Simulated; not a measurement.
**CaC2 under changes of volume**

One of the cells (15.974 Å³/atom); the others are scaled copies at fixed shape and fractional positions:

```
CELL_PARAMETERS angstrom
-1.93430 1.93430 3.20211
1.93430 -1.93430 3.20211
1.93430 1.93430 -3.20211
ATOMIC_POSITIONS crystal
Ca 0.00000 0.00000 0.00000
C 0.40211 0.40211 0.00000
C 0.59789 0.59789 0.00000
```

The cell comes from a database or a generator and needn't be the stable form of this composition.

```yaml
Program: an electronic-structure code
Functional: PBE
Potentials_or_basis: built-in PAW
Cutoff: "420 eV (not typed: the program's choice for these potentials)"
k_mesh: 10 × 10 × 10
Occupations: fermi-dirac, width 0.05 eV
Spin: no spin polarisation
```

| volume (Å³/atom) | energy over the lowest point (meV/atom) | pressure (GPa) | gap on the mesh (eV) | largest force (eV/Å) |
| --- | --- | --- | --- | --- |
| 15.016 | 25.05 | 7.7 | 1.21 | 2.408 |
| 15.335 | 12.18 | 5.2 | 1.25 | 1.734 |
| 15.655 | 4.00 | 3.0 | 1.30 | 1.101 |
| 15.974 | 0.06 | 1.0 | 1.34 | 0.506 |
| 16.294 | 0.00 | -0.9 | 1.38 | 0.054 |
| 16.613 | 3.43 | -2.6 | 1.41 | 0.580 |
| 16.933 | ? | ? | ? | ? |

Task: What does the run at 16.933 Å³/atom give?

Result: Energy over the lowest point 10.06 meV/atom; pressure -4.1 GPa; gap on the mesh 1.44 eV; largest force 1.075 eV/Å.

Worked out: A Birch-Murnaghan fit of order 3 (a polynomial in V^(-2/3)) to the other rows has its minimum at 16.14 Å³/atom with B0 = V·E''(V) = 93 GPa and B' = 3.9 at fixed shape and positions, which overstates the stiffness. It gives 10.06 meV/atom at 16.933 Å³/atom, against the run's 10.06, and -dE/dV = -4.1 GPa, against -4.1. A straight line through the other rows of the gap, of slope 2.02 eV per unit of ln V, extrapolates to 1.45 eV, against the run's 1.44.

Energies are extrapolated to zero smearing.

Caveats: forces of over 1 eV/Å show positions far from the minimum, so gaps and moduli don't describe the material at rest (some runs).

A mesh can miss the band edges.

Cost: 7 timed runs behind this (PBE single point; inputs of 3 atoms) took 1.9 to 2.6 s of wall time each (median 2 s), on 2 threads of Arm Neoverse V1. Launch command: `dft run input.yaml --threads 2 --pin off --max-ram 5120MiB --backend cpu --events-out ev --progress --plain --runs-dir out`. The hosts were shared, so the times are rough. The program was a development build.
